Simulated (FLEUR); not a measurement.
NiO2 under changes of volume

One of the cells (10.443 Å³/atom); the others are scaled copies at fixed shape and fractional positions:

```
Ni O
1.0
     2.79878    0.00000    0.00000
    -1.39939    2.42382    0.00000
     0.00000    0.00000    4.61827
Ni O
1 2
Direct
  0.00000 0.00000 0.50000
  0.33333 0.66667 0.29396
  0.66667 0.33333 0.70604
```

The cell comes from a database or a generator and needn't be the stable form of this composition.

```yaml
Program: FLEUR MaX-R8.1 (later development tree)
Functional: r2SCAN
Potentials_or_basis: all-electron
Basis: FLAPW
Kmax: 5.44 1/bohr
k_mesh: 11 × 11 × 6
Occupations: fermi-dirac, width 0.05 eV
Spin: collinear spin, ferromagnetic start
Starting_moments: "[1.0, 0.0, 0.0] μB"
```

```csv
volume (Å³/atom),energy over the lowest point (meV/atom),gap on the mesh (eV)
9.816,?,?
10.025,0.00,1.50
10.443,2.47,1.45
10.861,28.62,1.41
11.070,48.68,1.39
```

Q: What does the run at 9.816 Å³/atom give?

A: Energy over the lowest point 10.71 meV/atom; gap on the mesh 1.55 eV.

Worked out: A Birch-Murnaghan fit of order 2 (a polynomial in V^(-2/3)) to the other rows has its minimum at 10.19 Å³/atom with B0 = V·E''(V) = 246 GPa at fixed shape and positions, which overstates the stiffness. It gives 9.02 meV/atom at 9.816 Å³/atom, against the run's 10.71. A straight line through the other rows of the gap, of slope -1.1 eV per unit of ln V, extrapolates to 1.52 eV, against the run's 1.55.

Energies are extrapolated to zero smearing.

Caveats: the meta-GGA is that of a development version, with a GGA for the radial functions and cores and without core tails; an odd mesh through Γ misses points on the zone boundary, where band edges often lie.

Timing: 5 timed runs behind this (r2SCAN equation of state; inputs of 3 atoms) needed 8.7 to 11 min of wall time each (median 10 min), on one thread of Arm Neoverse V1. Launch command: `inpgen -f crystal.txt -profile fastHighL; fleur_MPI`. The hosts were shared with other jobs, which can slow a run.
